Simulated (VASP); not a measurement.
# RbCl: 2 changes to a working input (core levels, initial state)

RbCl, Fm-3m (no. 225), 2 atoms in the cell. PBEsol, core levels, initial state; PAW potentials Rb_sv, Cl (PBE set).

This input works:

INCAR:
```
SYSTEM = RbCl
  ALGO = Normal
  EDIFF = 1E-7
  ENCUT = 400
  GGA = PS
  ICORELEVEL = 1
  ISMEAR = 0
  KPAR = 2
  LASPH = .True.
  LCHARG = .False.
  LREAL = .False.
  LWAVE = .False.
  NELM = 120
  PREC = Accurate
  SIGMA = 0.02
```

KPOINTS:
```
Automatic mesh
0
Gamma
  10 10 10
  0 0 0
```

POSCAR:
```
RbCl
1.0
    0.0000000000      3.2740000000      3.2740000000
    3.2740000000      0.0000000000      3.2740000000
    3.2740000000      3.2740000000      0.0000000000
Rb Cl
1 1
Direct
    0.0000000000      0.0000000000      0.0000000000
    0.5000000000      0.5000000000      0.5000000000
```

Commands:
```
cat potpaw_PBE.64/Rb_sv/POTCAR potpaw_PBE.64/Cl/POTCAR > POTCAR
mpirun -np 2 vasp_std > vasp.out
```

Change A:

```
- ENCUT = 400
+ ENCUT = 180
```

Change B:

```
- EDIFF = 1e-07
+ EDIFF = 0.01
```

How does each of the changed runs end?

## Answer

- A: The run ends normally, but its results are wrong: core level below the reference off by up to 1.181 eV. Cutoff far too low.
- B: The run ends normally, but its results are wrong: core level below the reference off by up to 0.030 eV. Threshold far too loose.

The working inputs serve as the yardstick here. Their own meshes and cutoffs needn't be converged.

Time and hardware: 4 timed runs behind this (inputs of 2 atoms) took 3.1 s to 2.2 min of wall time each, on 2 MPI ranks of Intel Xeon 6975P-C (Granite Rapids). Among them: PBEsol relaxation, 2.2 min. The hosts were shared with other jobs.
